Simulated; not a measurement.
**Stiffness of Na₂S from strained cells**

```xyz
3
Lattice="0.0000 3.2630 3.2630 3.2630 0.0000 3.2630 3.2630 3.2630 0.0000" Properties=species:S:1:pos:R:3 pbc="T T T"
Na    1.6315    1.6315    1.6315
Na    4.8945    4.8945    4.8945
S     0.0000    0.0000    0.0000
```

Atom numbers follow the list: Na1, Na2, S3.

The cell is COD entry 1011374, as deposited and not checked against the literature; nothing was relaxed.

Theory: DFT, PBE, all-electron LAPW, scalar-relativistic.

Settings: a Γ-centred 8×8×8 k mesh, Fermi–Dirac smearing of 0.02 eV, basis error target 1 meV/atom, no spin polarisation.

The unstrained cell is at 0.58 GPa. Large strains and very small stresses are left out. Each strain is applied once, with fractional coordinates held (clamped ions), and σ below is the change of stress, positive in tension. One finite strain gives stress–strain coefficients at this pressure with an error of the order of the strain times third-order constants, a few per cent for each per cent of strain.

(1) Estimate the stiffness probed by this change, and the stress that it gives: z strained by -2 % at fixed volume.

Results:

(1) σzz − σxx = -1.15 GPa and εzz − εxx = -0.0302, so C11 − C12 = (σzz − σxx)/(εzz − εxx) = 38 GPa.

Cost: of two timed runs behind this (inputs of 3 atoms), the shorter took 4.5 s of wall time and the longer 9.7 s, on one thread of Intel Xeon at 2.7 GHz (where recorded). Launch command of the longer: `dft run input.yaml --threads 1 --pin off --max-ram 4096MiB --backend cpu --events-out ev --progress --plain --runs-dir out`. Some hosts were shared, and the program was a development build.
